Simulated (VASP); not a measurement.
Write the native input for VASP 6.6.1 that does the following.

* Task: single point
* Functional: PBE
* Potentials or basis: VASP PAW PBE potentials, release 64 (Nb_sv, B)
* Cutoff: 520 eV
* k mesh: 14 × 14 × 12
* Occupations: gaussian, width 0.1 eV
* Spin: no spin polarisation
* Dipole correction: no
* Further INCAR settings: ALGO = Fast; EDIFF = 1e-06; NBANDS = 16

The structure of NbB2 lies in POSCAR:

```
NbB2
1.0
    3.1214141321      0.0084903012      0.0067487009
   -1.5533542496      2.7074358692     -0.0067410247
    0.0070959000     -0.0040875000      3.2380848000
Nb B
1 2
Direct
   -0.0293038063      0.0293038063     -0.0246966290
    0.3619038301      0.6380961699      0.4917206148
    0.6673999763      0.3326000237      0.5329760142
```

The cell isn't the ideal one: strained and moved within a subgroup.

The input as run:

INCAR

```
PREC = Accurate
ENCUT = 520
EDIFF = 1E-6
ISMEAR = 0
SIGMA = 0.1
LREAL = False
LASPH = True
NELM = 100
ALGO = Fast
ISIF = 2
LWAVE = False
LCHARG = True
GGA = PE
LELF = True
LVHAR = True
NBANDS = 16
```

KPOINTS

```
Automatic mesh
0
Gamma
  14 14 12
```

Potentials or basis: VASP PAW PBE potentials, release 64 (Nb_sv, B).

Launch:

```bash
$ cat potpaw_PBE.64/Nb_sv/POTCAR potpaw_PBE.64/B/POTCAR > POTCAR
$ mpirun -np 1 vasp_std > vasp.out
```

Results of the run:

```json
{"Pressure": "14.0 GPa", "Largest force": "3.384 eV/Å", "Band gap on the k mesh": "none (metal or under the smearing width)"}
```

Caveat: forces of over 1 eV/Å show positions far from the minimum, so gaps and moduli don't describe the material at rest.

Run time: 6.6 min on 1 thread of AMD EPYC 7R13 Processor (Zen 3) (shared host), peak memory 0.33 GiB.
